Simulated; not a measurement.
Crystal: CuNiAu.

```xyz
3
Lattice="2.7458 0.0000 0.0000 -1.3729 2.3780 0.0000 0.0000 0.0000 6.3410" Properties=species:S:1:pos:R:3 pbc="T T T"
Au    0.0000    1.5853    6.3274
Cu    0.0000    0.0000    2.2252
Ni    1.3729    0.7927    4.1294
```

The cell comes from a database or a generator and needn't be the stable form of this composition.

```yaml
Program: an electronic-structure code
Task: single point
Functional: PBEsol
Potentials_or_basis: built-in PAW
Cutoff: "420 eV (not typed: the program's choice for these potentials)"
k_mesh: 11 × 11 × 4
Occupations: fermi-dirac, width 0.05 eV
Spin: collinear spin, ferromagnetic start
Starting_moments: "[0.0, 0.6, 1.0] μB"
```

On this cell: pressure -7.2 GPa; largest force 0.041 eV/Å; net moment 0.00 μB per cell; band gap on the k mesh none (metal or under the smearing width).

The same run follows on a disturbed copy (atoms moved at random, drawn with an rms of 0.05 Å):

```xyz
3
Lattice="2.7458 0.0000 0.0000 -1.3729 2.3780 0.0000 0.0000 0.0000 6.3410" Properties=species:S:1:pos:R:3 pbc="T T T"
Au    0.0211    1.6143    6.2912
Cu   -0.0041    0.0138    2.2484
Ni    1.3965    0.7469    4.1521
```

Question: What does the disturbed cell give?

Answer: The energy (extrapolated to zero smearing) moves by +5.9 meV/atom; pressure -6.7 GPa; largest force 0.437 eV/Å; net moment 0.00 μB per cell; band gap on the k mesh none (metal or under the smearing width).

Forces on the atoms (eV/Å):
```
Au  -0.013 -0.092  0.427
Cu   0.057 -0.065 -0.211
Ni  -0.044  0.157 -0.216
```

Stress tensor (GPa, compression positive):
```
-6.87 -0.09 -0.17
-0.09 -7.02 -0.11
-0.17 -0.11 -6.34
```

Caveats: the PAW data sets come from PBE, with cores solved anew for the run's functional, which leaves a small shift of forces and pressure; the starting moments weren't kept.

Of two timed runs behind this (PBEsol single point; inputs of 3 atoms), the shorter took 39 s of wall time and the longer 2.8 min, on one thread of Intel Xeon at 2.3 GHz. Launch command: `dft run input.yaml --threads 1 --pin off --max-ram 3584MiB --backend cpu --events-out ev --progress --plain --runs-dir out`. The hosts were shared, so the times are rough. The program was a development build.
